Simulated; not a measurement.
**Na2BeF4 — ²³Na NMR of the central transition**

Cell: an entry of the Crystallography Open Database (COD), ions relaxed with PBE at fixed cell.

Space group P2_1/c (No. 14); a = 5.5590, b = 8.0703, c = 8.8983 Å, β = 118.71°.

| site | Wyckoff | site symmetry | x | y | z |
| --- | --- | --- | --- | --- | --- |
| Na1 | 4e | 1 | 0.9111 | 0.1560 | 0.6255 |
| Na5 | 4e | 1 | 0.6447 | 0.0130 | 0.8653 |
| Be | 4e | 1 | 0.2523 | 0.3038 | 0.9610 |
| F13 | 4e | 1 | 0.7112 | 0.5674 | 0.8990 |
| F17 | 4e | 1 | 0.0108 | 0.1833 | 0.9308 |
| F21 | 4e | 1 | 0.1734 | 0.3928 | 0.7901 |
| F25 | 4e | 1 | 0.4837 | 0.8054 | 0.9792 |

One atom of each set is listed.

Computed with an electronic-structure code: DFT, PBE, plane waves and PAW, scalar-relativistic, 420 eV cutoff, Γ-centred 5×3×3 k-points, Fermi–Dirac smearing 0.02 eV.

²³Na has I = 3/2 and Q = 104.0 mb (Pyykkö 2018); at 21.1 T its Larmor frequency is ν₀ = 237.8 MHz. Only the quadrupole interaction is simulated: positions count from each site's isotropic chemical shift, and J coupling is left out, as are shift anisotropy and dipolar coupling, which fast spinning averages.

The Na sites: Na1 (4 atoms; 7 F at 2.27–2.53 Å); Na5 (4 atoms; 6 F at 2.27–2.48 Å).

Fitted components of the simulated spectrum:

```tsv
component	|C_Q| (MHz)	η
A	1.05	0.85
B	1.44	0.67
```

Q: Which site most likely gives which component?

A: By the calculation, A is Na5, B is Na1. Like point charges on the first shell alone (each adding as 1/d³) would give the same order.

The relaxation (4 steps) took 2.8 min of wall time (2.8 min of CPU time) and 0.93 GiB at its peak, on 1 thread of Arm Neoverse V1 (aarch64; 8 cores open to the job, memory cap 3.0 GiB, no GPU), a shared host with a load of 0.7 a core.
